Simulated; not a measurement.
LaGaO3, explained

**What was measured.** A cell as deposited of trigonal LaGaO3 (space group R-3c), temperature not stated, from the Crystallography Open Database (1999), has a, c = 5.543, 13.433 Å and 11.91 Å³/atom.

Level of theory: DFT, PBE, scalar-relativistic, no spin polarisation; plane waves to 420 eV with PAW datasets, 6×6×6 k-mesh, Gaussian smearing of 0.05 eV. The datasets are the program's generated set soft_2.

The chain of runs began from a cell as deposited in COD, expanded in volume.

The relaxed structure (symmetry read at 0.01 Å). The structure is trigonal, space group R-3c (No. 167). The conventional cell has a = 5.595 Å, b = 5.595 Å, c = 13.461 Å, α = 90.00°, β = 90.00°, γ = 120.00°. La (site symmetry 32) is surrounded by 3 O at 2.41 Å. Ga (site symmetry -3) is surrounded by 6 O at 2.00 Å. Around O (site symmetry 2) lie 2 Ga at 2.00 Å. (Neighbours are counted to 15 % beyond the shortest distance.)

Problem. Should it be a metal or an insulator?

Solution. Formal charges La³⁺, Ga³⁺, O²⁻ balance and leave closed shells on every ion, so a band insulator is expected, and the gap is 3.36 eV.

Problem. What kind of gap is it?

Solution. It is indirect: 3.36 eV, against 3.47 eV for the smallest direct gap. Within 0.6 eV of the edges the projected states are 93 % O 2p at the top of the valence band and 49 % Ga 4s at the bottom of the conduction band. The conduction edge mixes several shells, so no single label fits the gap.

Problem. What fixes the bond lengths?

Solution. Shannon's ionic radii give a check on the bond lengths: Ga³⁺ with 6 neighbours 0.62 Å + O²⁻ 1.36 Å = 1.98 Å against a computed mean of 2.00 Å. Sums and bonds agree within 3 %, so ion sizes set the bond lengths.

Problem. How stiff is it, in energy terms?

Solution. B0·V0 = 161.4 GPa × 12.16 Å³ = 12.25 eV/atom sets the scale: near the minimum ΔE ≈ ½ B0 V0 x², with x = V/V0 − 1, and a pressure of 1.6 GPa squeezes the volume by about 1 %. At the ends of the curve: x = −5.5 % predicts 18.5 meV/atom and the run gives 20.7; x = +10.0 % predicts 61.3 meV/atom and the run gives 51.0. The curve is steeper than the parabola on the compressed side and flatter on the expanded side: the bulk modulus rises with pressure.

Problem. Which Debye temperature follows from the elastic moduli?

Solution. K = 162 GPa and G = 67 GPa (Hill). With a density of 7.007 g/cm³ (mean mass 51.3 u, 12.16 Å³/atom), K = 161.6 and G = 67.3 GPa from the unrounded constants, v_l = √((K + 4G/3)/ρ) = 5990 m/s and v_t = √(G/ρ) = 3100 m/s. The mean [(1/v_l³ + 2/v_t³)/3]^(−1/3) is 3470 m/s, and θ_D = (ħ/k_B)(6π²/V)^(1/3) v_m ≈ 450 K, with V the volume an atom.

All results together:

- Volume: 12.16 Å³/atom
- Band gap: 3.36 eV
- Smallest direct gap: 3.47 eV
- f electrons (orthogonalised atomic orbitals): La 0.28
- Formation energy from the elements (0 K, uncorrected): -2.64 eV/atom
- Bulk modulus (Birch–Murnaghan): 161 GPa
- Pressure derivative B0′: 4.8
- Shear modulus (Hill): 67 GPa
- Young's modulus: 177 GPa
- Poisson's ratio: 0.32
- Elastically stable: yes

**Comparison.** The computed cell (5.595, 13.461 Å, 12.16 Å³/atom) differs from the database's by +2.1 % in volume, about +0.7 % in length. PBE usually overestimates volumes by a few per cent.

Kohn–Sham gaps of semilocal functionals lie under measured ones, often by a third or more. These numbers lack spin–orbit coupling.

Wall times with 10 atoms in the input, where recorded: PBE fixed-volume relaxation (7 runs), 15 to 23 s each; PBE single point, 23 s; PBE elastic-constant run, 7.2 min. They ran on 4 threads of Arm Neoverse V1. Launch command: `dft run input.yaml --threads 4 --pin off --max-ram 8192MiB --backend cpu --events-out ev --progress --plain --runs-dir out`. Each time covers all that its run computed. The hosts were shared with other jobs. The program was a development build.
